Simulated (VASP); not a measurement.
# Li3Hg (Fm-3m) in VASP: single point with r2SCAN

Aim: the single point of Li3Hg with r2SCAN.

All numbers are computed with VASP 6.6.1; they aren't measurements. Logs are shortened: lines on timing, memory, paths and dates and some standing lists are left out, and cuts for length are marked.

## 1. Starting point

The structure is cubic, space group Fm-3m (No. 225). The conventional cell has a = 6.504 Å, b = 6.504 Å, c = 6.504 Å, α = 90.00°, β = 90.00°, γ = 90.00°. Li (site symmetry -43m) has 4 Li at 2.82 Å and 4 Hg at 2.82 Å as nearest neighbours. Li (site symmetry m-3m) has 8 Li at 2.82 Å as nearest neighbours. Hg (site symmetry m-3m) is surrounded by 8 Li at 2.82 Å.

## 2. Single point, r2SCAN

POSCAR

```
Li3Hg
1.0
    0.0000000000      3.2517887454      3.2517887454
    3.2517887454      0.0000000000      3.2517887454
    3.2517887454      3.2517887454      0.0000000000
Li Hg
3 1
Direct
    0.2500000000      0.2500000000      0.2500000000
    0.7500000000      0.7500000000      0.7500000000
    0.5000000000      0.5000000000      0.5000000000
    0.0000000000      0.0000000000      0.0000000000
```

INCAR.step1

```
SYSTEM = Li3Hg
ALGO = Normal
EDIFF = 1E-4
ENCUT = 520
GGA = PE
ISMEAR = 0
LASPH = .True.
LCHARG = .False.
LREAL = .False.
LWAVE = .True.
NBANDS = 18
NELM = 100
PREC = Accurate
SIGMA = 0.1
```

INCAR.step2

```
SYSTEM = Li3Hg
ALGO = Normal
EDIFF = 1E-6
ENCUT = 520
ISIF = 2
ISMEAR = 0
ISTART = 1
LASPH = .True.
LCHARG = .True.
LELF = .True.
LMIXTAU = .True.
LREAL = .False.
LVHAR = .True.
LWAVE = .False.
METAGGA = R2SCAN
NBANDS = 18
NELM = 100
PREC = Accurate
SIGMA = 0.1
```

KPOINTS

```
k-points
0
Gamma
  12 12 12
  0 0 0
```

Potentials or basis: VASP PAW PBE potentials, release 64 (Li_sv, Hg).

Launch:

```sh
$ cat potpaw_PBE.64/Li_sv/POTCAR potpaw_PBE.64/Hg/POTCAR > POTCAR
$ cp INCAR.step1 INCAR
$ mpirun -np 1 vasp_std > vasp.out
$ cp INCAR.step2 INCAR
$ mpirun -np 1 vasp_std > vasp.out
```

OUTCAR:

```text
SYSTEM = Li3Hg
   EDIFF = 1E-6
   ENCUT = 520
   ISIF = 2
   ISMEAR = 0
   ISTART = 1
   LASPH = .True.
   LREAL = .False.
   METAGGA = R2SCAN
   NELM = 100
   PREC = Accurate

 ion  position               nearest neighbor table
   1  0.250  0.250  0.250-   4 2.82   4 2.82   4 2.82   4 2.82
   2  0.750  0.750  0.750-   4 2.82   4 2.82   4 2.82   4 2.82
   3  0.500  0.500  0.500-
   4  0.000  0.000  0.000-   1 2.82   2 2.82   2 2.82   2 2.82   2 2.82   1 2.82   1 2.82   1 2.82

  LATTYP: Found a face centered cubic cell.
 ALAT       =     6.5035774908

  Lattice vectors:

 A1 = (   0.0000000000,   3.2517887454,   3.2517887454)
 A2 = (   3.2517887454,   0.0000000000,   3.2517887454)
 A3 = (   3.2517887454,   3.2517887454,   0.0000000000)

Analysis of symmetry for initial positions (statically):
=====================================================================
 Subroutine PRICEL returns:
 Original cell was already a primitive cell.

 Routine SETGRP: Setting up the symmetry group for a
 face centered cubic supercell.

 Subroutine GETGRP returns: Found 48 space group operations
 (whereof 48 operations were pure point group operations)
 out of a pool of 48 trial point group operations.

The static configuration has the point symmetry O_h .

Analysis of symmetry for dynamics (positions and initial velocities):
=====================================================================
 Subroutine PRICEL returns:
 Original cell was already a primitive cell.

 Routine SETGRP: Setting up the symmetry group for a
 face centered cubic supercell.

 Subroutine GETGRP returns: Found 48 space group operations
 (whereof 48 operations were pure point group operations)
 out of a pool of 48 trial point group operations.

The dynamic configuration has the point symmetry O_h .

 Subroutine INISYM returns: Found 48 space group operations
 (whereof 48 operations are pure point group operations),
 and found     1 'primitive' translations

----------------------------------------------------------------------------------------

                                     Primitive cell

  volume of cell :      68.7697

  direct lattice vectors                    reciprocal lattice vectors
     0.000000000  3.251788745  3.251788745    -0.153761526  0.153761526  0.153761526
     3.251788745  0.000000000  3.251788745     0.153761526 -0.153761526  0.153761526
     3.251788745  3.251788745  0.000000000     0.153761526  0.153761526 -0.153761526

  length of vectors
     4.598723746  4.598723746  4.598723746     0.266322775  0.266322775  0.266322775

  position of ions in fractional coordinates (direct lattice)
     0.250000000  0.250000000  0.250000000
     0.750000000  0.750000000  0.750000000
     0.500000000  0.500000000  0.500000000
     0.000000000  0.000000000  0.000000000

  ion indices of the primitive-cell ions
   primitive index   ion index
                 1           1
                 2           2
                 3           3
                 4           4

----------------------------------------------------------------------------------------

 KPOINTS: k-points

Automatic generation of k-mesh.
 Grid dimensions read from file:
 generate k-points for:   12   12   12

 Generating k-lattice:

  Cartesian coordinates                     Fractional coordinates (reciprocal lattice)
    -0.012813461  0.012813461  0.012813461     0.083333333  0.000000000  0.000000000
     0.012813461 -0.012813461  0.012813461     0.000000000  0.083333333  0.000000000
     0.012813461  0.012813461 -0.012813461     0.000000000  0.000000000  0.083333333

  Length of vectors
     0.022193565  0.022193565  0.022193565

  Shift w.r.t. Gamma in fractional coordinates (k-lattice)
     0.000000000  0.000000000  0.000000000

 Subroutine IBZKPT returns following result:
 ===========================================

 Found     72 irreducible k-points:

 Following reciprocal coordinates:
            Coordinates               Weight
  0.000000  0.000000  0.000000      1.000000
  0.083333  0.000000  0.000000      8.000000
  0.166667  0.000000  0.000000      8.000000
  0.250000  0.000000  0.000000      8.000000
  0.333333  0.000000  0.000000      8.000000
  0.416667  0.000000  0.000000      8.000000
[... 16 lines left out ...]
  0.500000  0.166667  0.000000     24.000000
 -0.416667  0.166667  0.000000     24.000000
 [... further k-points ...]
   k-points           NKPTS =     72   k-points in BZ     NKDIM =     72   number of bands    NBANDS=     18
   number of dos      NEDOS =    301   number of ions     NIONS =      4
   total plane-waves  NPLWV =  46656
   dimension x,y,z NGX =    36 NGY =   36 NGZ =   36
   dimension x,y,z NGXF=    72 NGYF=   72 NGZF=   72
   ions per type =               3   1
   NGX,Y,Z   is equivalent  to a cutoff of  13.01, 13.01, 13.01 a.u.
   NGXF,Y,Z  is equivalent  to a cutoff of  26.03, 26.03, 26.03 a.u.
 SYSTEM =  Li3Hg
   PREC   = accura    normal or accurate (medium, high low for compatibility)
   ISTART =      1    job   : 0-new  1-cont  2-samecut
   ICHARG =      0    charge: 1-file 2-atom 10-const
   ISPIN  =      1    spin polarized calculation?
   LNONCOLLINEAR =      F non collinear calculations
   LSORBIT =      F    spin-orbit coupling
   LASPH  =      T    aspherical Exc in radial PAW
   ENCUT  =  520.0 eV  38.22 Ry    6.18 a.u.   8.55  8.55  8.55*2*pi/ulx,y,z
   NELM   =    100;   NELMIN=  2; NELMDL=  0     # of ELM steps
   EDIFF  = 0.1E-05   stopping-criterion for ELM
   LREAL  =      F    real-space projection
   EDIFFG = 0.1E-04   stopping-criterion for IOM
   NSW    =      0    number of steps for IOM
   IBRION =     -1    ionic relax: 0-MD 1-quasi-New 2-CG
   NFREE  =      0    steps in history (QN), initial steepest desc. (CG)
   ISIF   =      2    stress and relaxation
   ISYM   =      2    0-nonsym 1-usesym 2-fastsym
   POTIM  = 0.5000    time-step for ionic-motion
   TEBEG  =    0.0;   TEEND  =   0.0 temperature during run
   PSTRESS=    0.0 pullay stress
   NELECT =      21.0000    total number of electrons
   NUPDOWN=      -1.0000    fix difference up-down
   EMIN   =  10.00;   EMAX   =-10.00  energy-range for DOS
   EFERMI =   0.00;   METHOD = LEGACY
   ISMEAR =     0;   SIGMA  =   0.10  broadening in eV -4-tet -1-fermi 0-gaus
   EFERMI_NEDOS =   21; number of points for ismear=-14 and -15
   IALGO  =     38    algorithm
   IMIX   =      4    mixing-type and parameters
     AMIX     =   0.40;   BMIX     =  1.00
     AMIX_MAG =   1.60;   BMIX_MAG =  1.00
  volume/ion in A,a.u.               =      17.19       116.02
  Fermi-wavevector in a.u.,A,eV,Ry     =   1.102425  2.083281 16.535708  1.215340
  Thomas-Fermi vector in A             =   2.238867
   LORBIT       =      0    0 simple, 1 ext, 2 COOP (PROOUT), +10 PAW based schemes
   METAGGA = R2SCAN    functional components
   LHFCALC =     F    Hartree Fock is set to
   AEXX    =    0.0000 exact exchange contribution
   IVDW    =     0    specifies the selected vdW correction
   LEPSILON=     F    determine dielectric tensor
   LRPA    =     F    only Hartree local field effects (RPA)
 non-spin polarized calculation
 Gauss-broadening in eV      SIGMA  =   0.10
  energy-cutoff  :      520.00
  volume of cell :       68.77
 maximum number of plane-waves:      1880
 NGX is ok and might be reduce to    36
   NGX = 17   NGY = 17   NGZ = 17

 number of electron      20.9999990 magnetization

 Free energy of the ion-electron system (eV)
  ---------------------------------------------------
  ext. energy  EPLUGINS =         0.00000000
  ---------------------------------------------------
  free energy    TOTEN  =       -57.69965273 eV

  energy without entropy =      -57.69190851  energy(sigma->0) =      -57.69578062

 E-fermi :   1.9795     XC(G=0):  -9.4687

 val. band max:        1.9542188228   @ k =   0.5000   0.2500   0.0000
 cond. band min:       1.9810834805   @ k =  -0.1667   0.1667   0.0000
 fundamental gap:      0.0268646577
 Fermi energy:         1.9794769076

 k-point     1 :       0.0000    0.0000    0.0000
  band No.  band energies     occupation
      1     -46.1559      2.00000
      2     -45.6822      2.00000
      3     -45.6728      2.00000
      4      -5.6312      2.00000
      5      -5.6312      2.00000
      6      -5.6312      2.00000
[... 10 lines left out ...]
     17       8.4641      0.00000
     18       8.4645      0.00000

 k-point     2 :       0.0833    0.0000    0.0000
  band No.  band energies     occupation
      1     -46.1560      2.00000
      2     -45.6821      2.00000
      3     -45.6730      2.00000
      4      -5.6277      2.00000
      5      -5.6244      2.00000
      6      -5.6243      2.00000
[... 10 lines left out ...]
     17       8.1610      0.00000
     18       8.2355      0.00000

 k-point     3 :       0.1667    0.0000    0.0000
  band No.  band energies     occupation
      1     -46.1558      2.00000
      2     -45.6817      2.00000
      3     -45.6736      2.00000
      4      -5.6210      2.00000
      5      -5.6080      2.00000
      6      -5.6080      2.00000
[... 10 lines left out ...]
     17       8.0685      0.00000
     18       8.5973      0.00000

 k-point     4 :       0.2500    0.0000    0.0000
  band No.  band energies     occupation
      1     -46.1556      2.00000
      2     -45.6811      2.00000
      3     -45.6744      2.00000
      4      -5.6164      2.00000
      5      -5.5940      2.00000
      6      -5.5940      2.00000
[... 10 lines left out ...]
     17       9.0144      0.00000
     18       9.0147      0.00000

 k-point     5 :       0.3333    0.0000    0.0000
  band No.  band energies     occupation
      1     -46.1554      2.00000
      2     -45.6801      2.00000
      3     -45.6754      2.00000
      4      -5.6146      2.00000
      5      -5.5911      2.00000
      6      -5.5911      2.00000
[... 10 lines left out ...]
     17      10.1237      0.00000
     18      10.1240      0.00000

 k-point     6 :       0.4167    0.0000    0.0000
  band No.  band energies     occupation
      1     -46.1552      2.00000
      2     -45.6790      2.00000
      3     -45.6766      2.00000
      4      -5.6145      2.00000
      5      -5.5948      2.00000
      6      -5.5948      2.00000
[... 10 lines left out ...]
     17      11.3453      0.00000
     18      11.3456      0.00000

 k-point     7 :       0.5000    0.0000    0.0000
  band No.  band energies     occupation
      1     -46.1551      2.00000
      2     -45.6780      2.00000
      3     -45.6776      2.00000
      4      -5.6145      2.00000
      5      -5.5971      2.00000
      6      -5.5971      2.00000
[... 10 lines left out ...]
     17      12.2695      0.00000
     18      12.2697      0.00000

 k-point     8 :       0.0833    0.0833    0.0000
  band No.  band energies     occupation
      1     -46.1559      2.00000
      2     -45.6820      2.00000
      3     -45.6731      2.00000
      4      -5.6315      2.00000
      5      -5.6189      2.00000
      6      -5.6189      2.00000
[... 10 lines left out ...]
     17       8.6044      0.00000
     18       8.6048      0.00000
[... 229 lines left out ...]
     17       9.4680      0.00000
     18       9.4682      0.00000

 k-point    20 :       0.2500    0.1667    0.0000
  band No.  band energies     occupation
      1     -46.1556      2.00000
      2     -45.6811      2.00000
      3     -45.6742      2.00000
      4      -5.6275      2.00000
      5      -5.5645      2.00000
      6      -5.5625      2.00000
[... 10 lines left out ...]
     17       9.5866      0.00000
     18      10.3005      0.00000

 k-point    21 :       0.3333    0.1667    0.0000
  band No.  band energies     occupation
      1     -46.1554      2.00000
      2     -45.6805      2.00000
      3     -45.6750      2.00000
      4      -5.6175      2.00000
      5      -5.5591      2.00000
      6      -5.5494      2.00000
[... 10 lines left out ...]
     17       9.8542      0.00000
     18      11.2833      0.00000

 k-point    22 :       0.4167    0.1667    0.0000
  band No.  band energies     occupation
      1     -46.1552      2.00000
      2     -45.6796      2.00000
      3     -45.6760      2.00000
      4      -5.6122      2.00000
      5      -5.5621      2.00000
      6      -5.5477      2.00000
[... 10 lines left out ...]
     17      10.1345      0.00000
     18      12.3561      0.00000

 k-point    23 :       0.5000    0.1667    0.0000
  band No.  band energies     occupation
      1     -46.1551      2.00000
      2     -45.6786      2.00000
      3     -45.6770      2.00000
      4      -5.6112      2.00000
      5      -5.5628      2.00000
      6      -5.5512      2.00000
[... 10 lines left out ...]
     17      10.4453      0.00000
     18      12.3491      0.00000

 k-point    24 :      -0.4167    0.1667    0.0000
  band No.  band energies     occupation
      1     -46.1550      2.00000
      2     -45.6781      2.00000
      3     -45.6775      2.00000
      4      -5.6082      2.00000
      5      -5.5640      2.00000
      6      -5.5531      2.00000
[... 10 lines left out ...]
     17      10.9485      0.00000
     18      11.4829      0.00000

 [... further k-points ...]

------------------------ aborting loop because EDIFF is reached ----------------------------------------

  FORCE on cell =-STRESS in cart. coord.  units (eV):
  Direction    XX          YY          ZZ          XY          YZ          ZX
  --------------------------------------------------------------------------------------
  -------------------------------------------------------------------------------------
  Total       -0.2573012     -0.2573012     -0.2573012     -0.0000000     -0.0000000      0.0000000
  in kB       -5.9945350     -5.9945350     -5.9945350     -0.0000000     -0.0000000      0.0000000
  external PRESSURE =      -5.9945350 kB  Pullay stress =       0.0000000 kB

 VOLUME and BASIS-vectors are now :
 -----------------------------------------------------------------------------
  energy-cutoff  :      520.00
  volume of cell :       68.77
      direct lattice vectors                 reciprocal lattice vectors
     0.000000000  3.251788745  3.251788745    -0.153761526  0.153761526  0.153761526
     3.251788745  0.000000000  3.251788745     0.153761526 -0.153761526  0.153761526
     3.251788745  3.251788745  0.000000000     0.153761526  0.153761526 -0.153761526

 POSITION                                       TOTAL-FORCE (eV/Angst)
 -----------------------------------------------------------------------------------
      1.62589      1.62589      1.62589        -0.000000     -0.000000     -0.000000
      4.87768      4.87768      4.87768         0.000000      0.000000      0.000000
      3.25179      3.25179      3.25179         0.000000     -0.000000      0.000000
      0.00000      0.00000      0.00000         0.000000     -0.000000      0.000000
 -----------------------------------------------------------------------------------
    total drift:                               -0.000000      0.000000      0.000000

  FREE ENERGIE OF THE ION-ELECTRON SYSTEM (eV)
  ---------------------------------------------------
  free  energy   TOTEN  =       -57.6996527264 eV

  energy  without entropy=      -57.6919085092  energy(sigma->0) =      -57.69578062
```

It took 7.8 min on 1 thread of AMD EPYC 7R13 (Zen 3), shared host; peak memory 0.23 GiB.

Results:

```yaml
Free_energy: -57.6997 eV
Band_gap_on_the_k_mesh: none (metal or under the smearing width)
```

Caveat: the cutoff is under 1.25 times the usual one of these potentials, so pressure, stress and relaxed cells hold a basis-set (Pulay) error; the PAW data sets were made with another functional, which shifts forces and pressure a little. Spin-orbit coupling is left out, which matters for the levels of Hg.
